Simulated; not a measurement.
Density of states of LiBr (P6_3mc, a = 4.189 Å, b = 4.189 Å, c = 6.750 Å, α = 90.00°, β = 90.00°, γ = 120.00°), in states per eV and primitive cell, averaged over bins of 0.5 eV. Theory: DFT PBE, scalar-relativistic, plane waves, PAW.

Settings: cutoff 420 eV, Γ-centred mesh 6×6×4 on the computed 4-atom cell, Gaussian smearing of 0.02 eV; no spin polarisation.

The cell is relaxed at this level. The states (both spins) are summed by tetrahedra on a 9×9×6 mesh at the self-consistent density. Energies are bin centres; the table starts no lower than −8 eV and ends at 6 eV, or lower where the solved bands end.

The gap is 4.92 eV at this level, with the zero inside it.

```
E − E_F (eV) total Br 4p Li 2s Br 4s Li 1s
       -4.30   4.33   3.92   0.35   0.02   0.01
       -3.80   4.59   4.20   0.31   0.04   0.01
       -3.30   6.95   6.73   0.11   0.02   0.01
       -2.80   8.03   7.92   0.02   0.00   0.00
       -2.30   0.09   0.09   0.00   0.00   0.00
       -1.80   0.00   0.00   0.00   0.00   0.00
       -1.30   0.00   0.00   0.00   0.00   0.00
       -0.80   0.00   0.00   0.00   0.00   0.00
       -0.30   0.00   0.00   0.00   0.00   0.00
        0.20   0.00   0.00   0.00   0.00   0.00
        0.70   0.00   0.00   0.00   0.00   0.00
        1.20   0.00   0.00   0.00   0.00   0.00
        1.70   0.00   0.00   0.00   0.00   0.00
        2.20   0.00   0.00   0.00   0.00   0.00
        2.70   0.08   0.00   0.05   0.02   0.00
        3.20   0.28   0.02   0.18   0.06   0.00
        3.70   0.93   0.06   0.47   0.12   0.00
        4.20   3.04   0.11   0.90   0.14   0.00
        4.70   2.64   0.06   0.53   0.05   0.00
```

The columns after the total are the Löwdin projections on the occupied valence shells of the potentials. The rest of the total lies in shells that are empty in the free atom, which aren't projected, and between the atoms.

This wurtzite form isn't the usual stable structure of the compound.

Cost: 3 timed runs behind this took 3.3 to 33 s of wall time each, on one thread (processor not recorded). Among them: PBE single point, 33 s. The program was a development build.
